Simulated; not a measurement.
The system is MgTe.

```xyz
2
Lattice="0.0000 2.9724 2.9724 2.9724 0.0000 2.9724 2.9724 2.9724 0.0000" Properties=species:S:1:pos:R:3 pbc="T T T"
Te    2.9724    2.9724    2.9724
Mg    0.0000    0.0000    0.0000
```

The cell comes from a database or a generator and needn't be the stable form of this composition.

| Quantity | Value |
| --- | --- |
| Program | unnamed code |
| Task | relaxation of cell and atoms |
| Functional | HF |
| Potentials or basis | built-in PAW |
| Cutoff | 420 eV (not typed: the program's choice for these potentials) |
| k mesh | 4 × 4 × 4 |
| Occupations | fermi-dirac, width 0.05 eV |
| Spin | no spin polarisation |

At the start: volume 26.26 Å³/atom.

Q: How do energy, volume and symmetry change on relaxing?

A: It ends after 5 steps and the volume is 28.22 Å³/atom (+7.4 %); space group Fm-3m (No. 225, to 0.05 Å).

Step by step:
| step | energy change (eV) | largest force (eV/Å) | volume (Å³) |
| --- | --- | --- | --- |
| 1 | 0.0000 | 0.0000 | 52.52 |
| 2 | -0.0339 | 0.0000 | 58.31 |
| 3 | -0.0428 | 0.0000 | 56.64 |
| 4 | -0.0430 | 0.0000 | 56.43 |
| 5 | -0.0447 | 0.0000 | 56.43 |

Final structure:
```
CELL_PARAMETERS angstrom
0.00000 3.04443 3.04443
3.04443 0.00000 3.04443
3.04443 3.04443 0.00000
ATOMIC_POSITIONS crystal
Te 0.50000 0.50000 0.50000
Mg 0.00000 0.00000 0.00000
```

Caveat: the k mesh is coarse (spacing up to 0.46 Å⁻¹), so the values aren't converged, least of all with exact exchange; the plane-wave basis is chosen anew once the cell has moved, so the energies of steps on either side of that aren't comparable; the PAW data sets come from PBE, with cores solved anew for the run's functional, which leaves a small shift of forces and pressure.

Run time: a run of the HF cell relaxation behind this (2 atoms in its input) took 36 s of wall time on 2 threads of Arm Neoverse V2, with a peak memory of 0.7 GiB. Command: `dft run input.yaml --threads 2 --pin off --max-ram 5632MiB --backend cpu --events-out ev --progress --plain --runs-dir out`. The host was shared with other jobs. The program was a development build.
